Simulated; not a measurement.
# Tl$_{2}$O from a semilocal functional to hybrids

```
Tl O
1.0
     1.77442    1.02446   12.38097
    -1.77442    1.02446   12.38097
     0.00000   -2.04892   12.38097
Tl O
4 2
Cartesian
  0.0000 0.0000 10.8033
  0.0000 0.0000 26.3396
  0.0000 0.0000 4.6005
  0.0000 0.0000 32.5424
  0.0000 0.0000 15.4754
  0.0000 0.0000 21.6675
```

All runs: unnamed code, plane waves and PAW, scalar-relativistic (no spin–orbit coupling), 4×4×4 k-mesh, Gaussian smearing of 0.05 eV, no spin polarisation. Semilocal reference PBE: gap 0.31 eV, pressure 2.6 GPa. The hybrids carry no U.

**Question.** How do gap and pressure depend on the exact exchange?

**Answer.** 
```csv
functional,gap,pressure (GPa),cutoff (eV),core-seconds
PBE0-type hybrid with an exact-exchange fraction of 0.05,0.53 eV,2.2,420,180
HSE06-type hybrid with an exact-exchange fraction of 0.15 and a screening parameter of 0.3 Å⁻¹,0.58 eV,1.5,420,190
HSE06-type hybrid with a screening parameter of 0.1 Å⁻¹,1.17 eV,0.6,420,230
B3LYP,1.44 eV,4.1,420,220
```

In the PBE0 form, going from an exact-exchange fraction of 0.00 to 0.05 opens the gap by 0.22 eV, or 0.44 eV for each tenth. On shared hosts the hybrid runs at the reference's cutoff took roughly 21 to 26 times the core time of the semilocal one on the same mesh, with some more bands. Of 5 runs of this kind 1 is left out: 1 didn't converge.

Caveats: core times come from shared hosts and scatter; gaps are read on a coarse mesh; spin–orbit coupling, left out, matters for gaps this small, and the order of the bands may change along the rows; stress loosely converged.

Hardware for the timed runs behind this: 4 threads of Arm Neoverse N1. The machines were shared with other jobs. The program was a development build.
